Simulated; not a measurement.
Take a crystal in which S has been replaced by O on all its sites, with the cell rescaled by a rough guess (in some cases also distorted within its space group) and nothing relaxed:

```cif
data_structure
_symmetry_space_group_name_H-M 'P 1'
_symmetry_Int_Tables_number 1
_cell_length_a 7.1000
_cell_length_b 7.1000
_cell_length_c 7.1000
_cell_angle_alpha 29.169
_cell_angle_beta 29.169
_cell_angle_gamma 29.169
_cell_volume 75.22
loop_
_atom_site_label
_atom_site_type_symbol
_atom_site_fract_x
_atom_site_fract_y
_atom_site_fract_z
_atom_site_occupancy
K1 K 0.00000 0.00000 0.00000 1
Sc1 Sc 0.50000 0.50000 0.50000 1
O1 O 0.23113 0.23113 0.23113 1
O2 O 0.76887 0.76887 0.76887 1
```

Method: DFT PBE, scalar-relativistic, plane waves, PAW.

Cutoff 420 eV; k points 9×9×9 on the computed 4-atom cell (Γ-centred); Gaussian smearing, width 0.02 eV; no spin polarisation.

(1) Will this cell want to expand or contract, and how hard?

(2) Is it a metal on this mesh?

(3) What is its energy against the elements in their standard states?

An odd mesh misses points on the zone edge, so a gap read on it can be too wide.

## Answers

(1) The pressure is -18.6 GPa (positive in compression), so the cell would contract.

(2) No: the gap is 2.79 eV, the least direct gap 3.19 eV.

(3) -2.312 eV/atom at this unrelaxed geometry, with the elements in the same functional.

Time and hardware: 4 timed runs behind this took 4.4 to 39 s of wall time each, on one thread (processor not recorded). For example: PBE single point, 18 s. The program was a development build.
